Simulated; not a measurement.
# Hf on a Sn site in SnO2, calculated

Level of theory: PBEsol, no spin polarisation, scalar-relativistic; plane waves to 420 eV (PAW set soft_2), k-mesh 3×3×3.

The relaxed host crystal (Kohn–Sham gap 0.92 eV):

```yaml
crystal:
  lattice:
    - [4.76844, 0.00000, 0.00000]
    - [0.00000, 4.76844, 0.00000]
    - [0.00000, 0.00000, 3.21240]
  atoms:
    - { symbol: Sn, position: [0.50000, 0.50000, 0.50000] }
    - { symbol: Sn, position: [0.00000, 0.00000, 0.00000] }
    - { symbol: O, position: [0.19375, 0.80625, 0.50000] }
    - { symbol: O, position: [0.80625, 0.19375, 0.50000] }
    - { symbol: O, position: [0.30625, 0.30625, 0.00000] }
    - { symbol: O, position: [0.69375, 0.69375, 0.00000] }
```

Supercell of 24 atoms, rows of the matrix [[-1,1,0],[-1,-1,0],[1,0,2]] times the cell vectors; Hf on a Sn site at (0.500, 0.500, 0.500) in fractions of the cell above. Atoms are relaxed at the host's cell. The cell loses 1 of its 8 Sn, so this is a heavily doped crystal.

Distances from the Hf atom (Å), by shell of the perfect crystal:

| shell | perfect crystal | relaxed, charge 0 |
| --- | --- | --- |
| 6 O | 2.07 | 2.08 |

| charge | gap of the cell on the mesh (eV) | carriers |
| --- | --- | --- |
| 0 | 1.41 | none in the bands |

On this mesh the host's own supercell has a gap of 0.92 eV.

Formation energy of the neutral defect: -5.14 eV, taking atoms from and to the elements' standard states (no corrections for gases), so it belongs to those chemical potentials alone.

A negative value doesn't mean that the atoms enter by themselves: with the elements as reservoirs, compounds of them would form first.

Relaxed cell at charge 0:

```
SnO2 Hf_Sn charge 0
1.0
    -4.7684    4.7684    0.0000
    -4.7684   -4.7684    0.0000
     4.7684    0.0000    6.4248
Hf Sn O
1 7 16
Direct
  0.6250 0.1250 0.2500
  0.8755 0.3755 0.7510
  0.1250 0.6250 0.2500
  0.3745 0.8745 0.7490
  0.4991 0.4991 0.9982
  0.7509 0.7509 0.5018
  0.0006 0.0006 0.0011
  0.2494 0.2494 0.4989
  0.9314 0.1250 0.2500
  0.1798 0.3742 0.7483
  0.4317 0.6250 0.2500
  0.6815 0.8758 0.7517
  0.3186 0.1250 0.2500
  0.5685 0.3742 0.7483
  0.8183 0.6250 0.2500
  0.0702 0.8758 0.7517
  0.4994 0.1941 0.9989
  0.7506 0.4452 0.5011
  0.0004 0.6943 0.0008
  0.2496 0.9435 0.4992
  0.4994 0.8048 0.9989
  0.7506 0.0559 0.5011
  0.0004 0.3065 0.0008
  0.2496 0.5557 0.4992
```

Caveats: semilocal functionals make gaps too small, which shifts levels too; small supercell, so energies and levels can be off by tenths of an eV; the atoms kept the symmetry of the start, so a distorted state could lie lower.

Hafnium replaces tin here as an isovalent cation. Hf(IV) has an empty d shell and, like Sn(IV), supplies four electrons to the oxide framework, so the neutral cell has no carriers in the bands. The two ions are also close in size, and the mean Hf–O distance barely changes on relaxation, from 2.07 to 2.08 Å.

The clearest electronic effect is the wider gap, 1.41 eV against 0.92 eV for the host. The conduction-band minimum of SnO2 is largely Sn 5s with antibonding O admixture, whereas the empty Hf 5d states lie higher. Replacing part of the tin therefore probably interrupts the Sn s network and raises the band edge. Slight compression around Hf in the fixed cell may add to this.

The strongly negative formation energy mainly reflects how much more strongly hafnium binds oxygen than tin does, rather than a special affinity for the rutile site. A single ordered composition doesn't establish how the gap varies with Hf content.

Time and hardware: 4 of the runs behind this (inputs of 6 to 24 atoms) took 1.6 to 11 s of wall time each, on 8 threads of Arm Neoverse V2. For example: PBEsol single point (24 atoms), 2.3 s; PBEsol cell relaxation (6 atoms), 4 s; PBEsol relaxation (24 atoms), 11 s. Launch command: `dft run input.yaml --threads 8 --pin off --max-ram 16384MiB --backend cpu --events-out ev --progress --plain --runs-dir out`. Each time covers all that its run computed. The machines were shared, so the times are rough. The program was a development build.
